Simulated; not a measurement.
What DFT gives for Cu2WS4

```
W Cu S
1.0
    -2.76192    2.76192    5.10792
     2.76192   -2.76192    5.10792
     2.76192    2.76192   -5.10792
W Cu S
1 2 4
Direct
  0.00000 0.00000 0.00000
  0.00000 0.50000 0.50000
  0.50000 0.00000 0.50000
  0.35700 0.35700 0.47620
  0.64300 0.11920 0.00000
  0.88080 0.88080 0.52380
  0.11920 0.64300 0.00000
```

The numbers come from plane-wave PAW DFT: r2SCAN, collinear spin, 500 eV, 5×5×5 Γ-centred k points, fermi-dirac occupations (width 0.0249 eV). Nothing was relaxed.

The state carries no moments; the state need not be the lowest.

Q: How is the charge shared?

A: Bader charges in e: Cu +0.55, W +1.70, S -0.70. In the mean W gives up most and S takes most.

Q: What does the stress say?

A: The pressure is 0.6 GPa (compression positive), so with the atoms held at these fractions the cell would first expand. The principal stresses -0.5, -0.5, 2.7 GPa differ, so its shape would change too.

Q: What is the character of the valence top and the conduction bottom?

A: Within 0.7 eV of the edges, the states project mainly on S p (57 %) and Cu d (38 %) below the gap and on W d (51 %) and S p (35 %) above it.

Q: What is the formation energy?

A: -0.54 eV an atom against the elements' usual phases (free molecules for gases, crystals otherwise, with no correction for O₂ or N₂), so it is bound against them; other compounds may still compete. Relaxing would lower it.

Q: Which atom feels the largest force, and which way?

A: The largest is on S6 (and as large on other atoms): 0.55 eV/Å, components (-0.10, -0.10, 0.53). It makes 138° with the line to a nearest neighbour, W1 at 2.22 Å, pointing away from it.

Q: Is there a gap, and of what kind?

A: The gap is 1.39 eV, indirect or between spins (the least direct gap found is 1.98 eV). A semilocal functional usually gives too small a gap.

Origin: a database entry at a rescaled volume. Caveats: the input typed no starting moments; no spin-orbit coupling, which can shift this gap by tenths of an eV.

Cost: the run behind this (7 atoms in its input) took 3.4 min on one thread (processor not recorded). The program was a development build.
